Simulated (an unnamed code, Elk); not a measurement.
## Field gradients against strain in CdTe

```
CELL_PARAMETERS angstrom
0.00000 3.28211 3.28211
3.28211 0.00000 3.28211
3.28211 3.28211 0.00000
ATOMIC_POSITIONS crystal
Cd 0.00000 0.00000 0.00000
Te 0.75000 0.75000 0.75000
```

Atom numbers follow the list: Cd1, Te2.

The cell is the one relaxed in the Materials Project (mp-406), not relaxed further here; entries there can be hypothetical.

These are results of DFT, PBE, all-electron APW+lo, Dirac cores, scalar-relativistic bands (Elk 11.2.3 with local patches), not measurements.

Numerical set-up: a Γ-centred 7×7×7 k mesh, Fermi–Dirac smearing of 0.0272 eV, R·Kmax = 8 on the mean sphere radius, lmax = 10, no spin polarisation; the unnamed code's LAPW agrees with Elk's plain run of this crystal within 0.15 eV in the gap (where the two part, Elk's levels and gaps are left out).

The strain is applied along the Cartesian axes of the cell as listed (γ is the engineering shear, twice εxy = εyz = εzx). Fractional coordinates are held (clamped ions).

The columns are Cartesian components of the electric field gradient at the nuclei, in 10²¹ V/m².

Spin–orbit coupling is left out, which moves gradients at and beside heavy atoms by some per cent and at worst by a factor of two.

Only quantities that a quadratic follows smoothly over the whole series are listed; rougher ones are left out.

```
      γ  Vxy at Cd1  Vxy at Te2
-0.0300       -1.43       -1.00
-0.0200       -0.95       -0.67
 0.0000        0.00        0.00
 0.0200        0.95        0.70
 0.0300        1.42        1.06
```

**Question.** Fit the series and give the gradient–strain slopes.

**Answer.** Least-squares fits y = p0 + p1 x + p2 x² to the rows give Vxy at Cd1: p1 = 47.5, p2 = -6.5; Vxy at Te2: p1 = 34.3, p2 = 33. The slopes p1 are in 10²¹ V/m² per unit strain, for clamped ions.

**Question.** One run, at γ = -0.0100, is withheld. Predict its row.

**Answer.** The fits give -0.47, -0.34; the run gave -0.48, -0.34.

Wall-clock times with 2 atoms in the input: unnamed code, 16 s, on one thread of Arm Neoverse N1 or Intel Xeon Platinum 8488C (Sapphire Rapids), where recorded. Some hosts were shared, and the unnamed code was a development build.
